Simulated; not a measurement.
Starting structure of a cell relaxation (symmetry kept):

```
Y Rh
1.0
     0.00000    3.74900    3.74900
     3.74900    0.00000    3.74900
     3.74900    3.74900    0.00000
Y Rh
2 4
Direct
  0.00000 0.00000 0.00000
  0.25000 0.25000 0.25000
  0.62500 0.62500 0.62500
  0.12500 0.62500 0.62500
  0.62500 0.62500 0.12500
  0.62500 0.12500 0.62500
```

Computed with DFT PBE, scalar-relativistic, plane waves, PAW.

Settings: cutoff 420 eV, Γ-centred mesh 8×8×8 on the computed 6-atom cell, Gaussian smearing of 0.10 eV; no spin polarisation.

Problem. What does it relax to?

Solution. The volume rises by 0.34 Å³/atom to 17.91 Å³/atom, and the energy falls by 3.2 meV/atom. Final structure:
```yaml
crystal:
  lattice:
    - [0.00000, 3.77314, 3.77314]
    - [3.77314, 0.00000, 3.77314]
    - [3.77314, 3.77314, 0.00000]
  atoms:
    - { symbol: Y, position: [0.00000, 0.00000, 0.00000] }
    - { symbol: Y, position: [0.25000, 0.25000, 0.25000] }
    - { symbol: Rh, position: [0.62500, 0.62500, 0.62500] }
    - { symbol: Rh, position: [0.12500, 0.62500, 0.62500] }
    - { symbol: Rh, position: [0.62500, 0.62500, 0.12500] }
    - { symbol: Rh, position: [0.62500, 0.12500, 0.62500] }
```

Cost: 1 run of about 0.66 core-minutes, on Arm Neoverse V2 (shared hosts).